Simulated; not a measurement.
Crystal: BaZn2As2.

```
Ba As Zn
1.0
    -2.05379    2.05379    6.81097
     2.05379   -2.05379    6.81097
     2.05379    2.05379   -6.81097
Ba As Zn
1 2 2
Cartesian
  0.0000 0.0000 0.0000
  0.0000 0.0000 4.9228
  0.0000 0.0000 8.6991
  2.0538 0.0000 3.4055
  0.0000 2.0538 3.4055
```

The cell is a database's computed one.

| Quantity | Value |
| --- | --- |
| Program | unnamed code |
| Task | relaxation of cell and atoms |
| Functional | PBE |
| Dispersion | D3(BJ) |
| Potentials or basis | built-in PAW |
| Cutoff | 420 eV (not typed: the program's choice for these potentials) |
| k mesh | 9 × 9 × 9 |
| Occupations | fermi-dirac, width 0.05 eV |
| Spin | no spin polarisation |

At the start: volume 22.98 Å³/atom.

Where does the relaxation end?

It ends after 5 steps and the volume is 22.31 Å³/atom (-2.9 %); space group I4/mmm (No. 139, to 0.05 Å).

Step by step:
```csv
step,energy change (eV),largest force (eV/Å),volume (Å³)
1,0.0000,0.3502,114.92
2,-0.0276,0.1685,110.32
3,-0.0326,0.0045,111.65
4,-0.0326,0.0035,111.55
5,-0.0317,0.0032,111.55
```

Final structure:
```xyz
5
Lattice="-2.0429 2.0429 6.6817 2.0429 -2.0429 6.6817 2.0429 2.0429 -6.6817" Properties=species:S:1:pos:R:3 pbc="T T T"
Ba    0.0000    0.0000    0.0000
As    0.0000    0.0000    4.8870
As    0.0000    0.0000    8.4765
Zn    2.0429    0.0000    3.3409
Zn    0.0000    2.0429    3.3409
```

Caveat: the plane-wave basis is chosen anew once the cell has moved, so the energies of steps on either side of that aren't comparable; pairwise dispersion overbinds metals, which lowers pressure and volume.

Timing: the PBE+D3(BJ) cell relaxation behind this (5 atoms in its input) took 38 s of wall time on 2 threads of Intel Xeon Platinum 8488C (Sapphire Rapids), with a peak memory of 0.7 GiB. Command: `dft run input.yaml --threads 2 --pin off --max-ram 5632MiB --backend cpu --events-out ev --progress --plain --runs-dir out`. The host was shared with other jobs. The program was a development build.
